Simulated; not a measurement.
Yb3Si5 with basis.ecutwfc changed

Computed with a plane-wave PAW code (scalar-relativistic, PAW set soft_2): PBE, no spin polarisation, 420 eV cutoff, k-mesh 3×3×3. These are the settings of the reference run.

Cell:

```
cell
1.0
    -3.2735   -5.6699    4.1864
     6.5471    0.0000    4.1864
    -3.2735    5.6699    4.1864
Si Yb
15 9
Direct
  0.8333 0.5000 0.1667
  0.1667 0.8333 0.5000
  0.5000 0.1667 0.8333
  0.8333 0.1667 0.5000
  0.1667 0.5000 0.8333
  0.5000 0.8333 0.1667
  0.0783 0.0783 0.3433
  0.4117 0.4117 0.6767
  0.7450 0.7450 0.0100
  0.0783 0.3433 0.0783
  0.4117 0.6767 0.4117
  0.7450 0.0100 0.7450
  0.6767 0.4117 0.4117
  0.0100 0.7450 0.7450
  0.3433 0.0783 0.0783
  0.7868 0.7868 0.4265
  0.1201 0.1201 0.7598
  0.4534 0.4534 0.0931
  0.7598 0.1201 0.1201
  0.0931 0.4534 0.4534
  0.4265 0.7868 0.7868
  0.7868 0.4265 0.7868
  0.1201 0.7598 0.1201
  0.4534 0.0931 0.4534
```

The reference run of this cell is solved again as a single point with these keys changed:

| key | reference run | changed run |
| --- | --- | --- |
| basis.ecutwfc | 420 | 40.4 Ry |

Question: Does this change matter?

Answer: 

| quantity | reference run | changed run |
| --- | --- | --- |
| energy, changed less reference (meV an atom) | 0 | -0.4 |
| pressure (GPa) | 0.0 | 0.0 |
| largest force (eV/Å) | 0.01 | 0.01 |
| gap on the mesh (eV) | 0.00 | 0.00 |

The results hardly move, so this setting matters little here. It took 10 iterations from the trained starting density.

Caveats: the reference run: 4f shell without a U, which puts 4f levels too near the Fermi level; a single point, atoms not relaxed again.

Timing: 3 timed runs behind this (inputs of 8 to 24 atoms) took 7.7 to 46 s of wall time each, on 8 threads of Intel Xeon Platinum 8488C (Sapphire Rapids). Of these: PBE single point (24 atoms), 7.7 s; PBE cell relaxation (8 atoms), 46 s. Launch command: `dft run input.yaml --threads 8 --pin off --max-ram 14336MiB --backend cpu --events-out ev --progress --plain --runs-dir out`. The times give a sense of scale, and aren't a controlled comparison. The hosts were shared, and the program was a development build.
